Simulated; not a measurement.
Space group P6_3/mmc (No. 194). a = 4.111 Å, b = 4.111 Å, c = 5.636 Å, α = 90.00°, β = 90.00°, γ = 120.00°
| atom | site | symmetry | x | y | z |
| --- | --- | --- | --- | --- | --- |
| Bi | 2c | -6m2 | 0.3333 | 0.6667 | 0.2500 |
| Rh | 2a | -3m. | 0.0000 | 0.0000 | 0.0000 |

Equation of state of this BiRh structure (not necessarily the ground state), with shape and atoms relaxed at each volume where symmetry leaves them free. It has no gap at any of these volumes. The calculation used DFT PBEsol, scalar-relativistic, plane waves, PAW.

Settings: cutoff 420 eV, Γ-centred mesh 12×12×8 on the computed 4-atom cell, Gaussian smearing of 0.10 eV; no spin polarisation.

```
V (Å³/atom) E − E(largest V) (meV/atom) P (GPa)
     18.148                        88.19    23.43
     18.766                        12.85    15.87
     19.385                       -35.86     9.58
     20.003                       -62.39     4.35
     20.622                       -70.41    -0.01
     21.241                       -63.06    -3.63
     21.859                       -42.92    -6.62
     22.684                         0.00    -9.84
```

Question: Fit a third-order Birch–Murnaghan equation to E(V).

Answer: V0 = 20.62 Å³/atom, B0 = 132 GPa, B0' = 5.1.

Spin-orbit coupling is left out, which matters for the bands of heavy elements.

Wall-clock times with 4 atoms in the input, where recorded: PBEsol fixed-volume relaxation (4 runs), 50 to 64 s each; PBEsol cell relaxation, 72 s. They ran on one thread of Arm Neoverse V1. Each time covers all that its run computed. The hosts were shared, so the times are rough. The program was a development build.
